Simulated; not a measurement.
Theory: DFT PBEsol, scalar-relativistic, plane waves, PAW.

Cutoff 420 eV; k points 12×12×8 on the computed 4-atom cell (Γ-centred); Gaussian smearing, width 0.05 eV; no spin polarisation.

Structure with the computed forces (eV/Å) in the last three columns:

```xyz
4
Lattice="4.1433 0.0000 0.0000 -2.0716 3.5882 0.0000 0.0000 0.0000 4.6982" Properties=species:S:1:pos:R:3:forces:R:3 pbc="T T T" pressure_GPa=-1.14
Ca    0.0000    0.0000    4.6979    0.1040    0.0170    0.0160
Al    2.0716    1.1961    2.1476    1.2990   -0.2330   -0.0370
Si    0.1500    2.3921    2.6587   -1.5260    0.2260    0.0860
H     2.0716    1.1961    0.3936    0.1240   -0.0090   -0.0650
```

Stress tensor (GPa, compression positive):

```
-0.65 -2.60 -1.16
-2.60 -1.25  0.37
-1.16  0.37 -1.53
```

The PBEsol single point behind this (4 atoms in its input) needed 85 s of wall time on one thread (processor not recorded). The program was a development build.
